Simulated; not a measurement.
Bands of YbSe

```
Yb Se
1.0
     0.00000    2.93350    2.93350
     2.93350    0.00000    2.93350
     2.93350    2.93350    0.00000
Yb Se
1 1
Direct
  0.00000 0.00000 0.00000
  0.50000 0.50000 0.50000
```

Atoms are numbered in the order listed.

The geometry is COD entry 1010894, unchecked; take it as a test cell. It is an old determination, and later ones may differ.

Where the f shell is localised, expect the real compound to differ from this run without U.

Computed with an electronic-structure code, DFT, PBE, all-electron LAPW, Dirac equation with spin-orbit coupling.

Sampling and basis: a Γ-centred 11×11×11 k mesh, Fermi–Dirac smearing of 0.08 eV, basis error target 1 meV/atom, no spin polarisation.

Points in fractions of the reciprocal vectors of this cell: Γ (0, 0, 0), X (0.5, 0, 0.5), U (0.625, 0.25, 0.625), K (0.375, 0.375, 0.75), L (0.5, 0.5, 0.5), W (0.5, 0.25, 0.75). The path joins them by straight lines in the order Γ–X–U–K–Γ–L–W–X; legs that retrace an earlier one aren't tabulated. Energies are in eV from the Fermi level.

List the levels at Γ between -14 and 8 eV.

-3.07 (×2), -2.73 (×4), -1.68 (×2), -1.38 (×4), -0.36 (×2), -0.20 (×4), -0.10 (×2), 0.37 (×2), 1.18 (×4), 1.32 (×2), 2.17 (×4), 7.07 (×2).

List the levels at L between -14 and 8 eV.

-13.65 (×2), -6.27 (×2), -4.09 (×2), -3.91 (×2), -1.70 (×2), -1.69 (×2), -1.68 (×2), -0.40 (×2), -0.37 (×2), -0.36 (×2), -0.33 (×2), 2.24 (×2), 3.65 (×2), 3.99 (×2), 4.10 (×2), 5.81 (×2), 6.27 (×2), 7.28 (×2), 7.41 (×2).

List the levels at K between -14 and 8 eV.

-13.79 (×2), -4.85 (×2), -4.74 (×2), -3.78 (×2), -1.69 (×2), -1.68 (×2), -1.65 (×2), -0.39 (×2), -0.36 (×4), -0.31 (×2), 0.72 (×2), 3.30 (×2), 4.14 (×2), 4.38 (×2), 4.71 (×2), 5.00 (×2), 7.73 (×2).

What is the band gap?

None at this level of theory (metallic, semimetallic, or a small gap that the functional closes).

Time and hardware: the run behind this (2 atoms in its input) took 5.1 min on one thread (processor not recorded). The program was a development build.
